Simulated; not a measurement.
Crystal: Cu.

```xyz
1
Lattice="0.0000 1.8075 1.8075 1.8075 0.0000 1.8075 1.8075 1.8075 0.0000" Properties=species:S:1:pos:R:3 pbc="T T T"
Cu    0.0000    0.0000    0.0000
```

```yaml
Program: an electronic-structure code
Task: relaxation of cell and atoms
Functional: RPBE
Dispersion: D3(BJ)
Potentials_or_basis: built-in PAW
Cutoff: "420 eV (not typed: the program's choice for these potentials)"
k_mesh: 13 × 13 × 13
Occupations: fermi-dirac, width 0.05 eV
Spin: no spin polarisation
```

At the start: volume 11.81 Å³/atom.

Q: Where does the relaxation end?

A: It ends after 8 steps and the volume is 9.74 Å³/atom (-17.5 %); space group Fm-3m (No. 225, to 0.05 Å).

Step by step:
| step | energy change (eV) | largest force (eV/Å) | volume (Å³) |
| --- | --- | --- | --- |
| 1 | 0.0000 | 0.0000 | 11.81 |
| 2 | -0.2076 | 0.0000 | 10.54 |
| 3 | -0.2447 | 0.0000 | 9.38 |
| 4 | -0.2554 | 0.0000 | 9.74 |
| 5 | -0.2555 | 0.0000 | 9.73 |
| 6 | -0.2518 | 0.0000 | 9.73 |
| 7 | -0.2518 | 0.0000 | 9.74 |
| 8 | -0.2518 | 0.0000 | 9.74 |

Final structure:
```
Cu
1.0
     0.00000    1.69495    1.69495
     1.69495    0.00000    1.69495
     1.69495    1.69495    0.00000
Cu
1
Cartesian
  0.0000 0.0000 0.0000
```

Caveat: the volume moved by over 15 %; the plane-wave basis is chosen anew once the cell has moved, so the energies of steps on either side of that aren't comparable; the volume moved by -18 % from the deposited cell, more than functionals usually miss; pairwise dispersion overbinds metals, which lowers pressure and volume; the PAW data sets come from PBE, with cores solved anew for the run's functional, which leaves a small shift of forces and pressure.

Timing: the RPBE+D3(BJ) cell relaxation behind this needed 3.5 s of wall time on 2 threads of Intel Xeon 6975P-C (Granite Rapids), with a peak memory of 0.34 GiB. The command was `dft run input.yaml --threads 2 --pin off --max-ram 5120MiB --backend cpu --events-out ev --progress --plain --runs-dir out`. The host was shared with other jobs. The program was a development build.
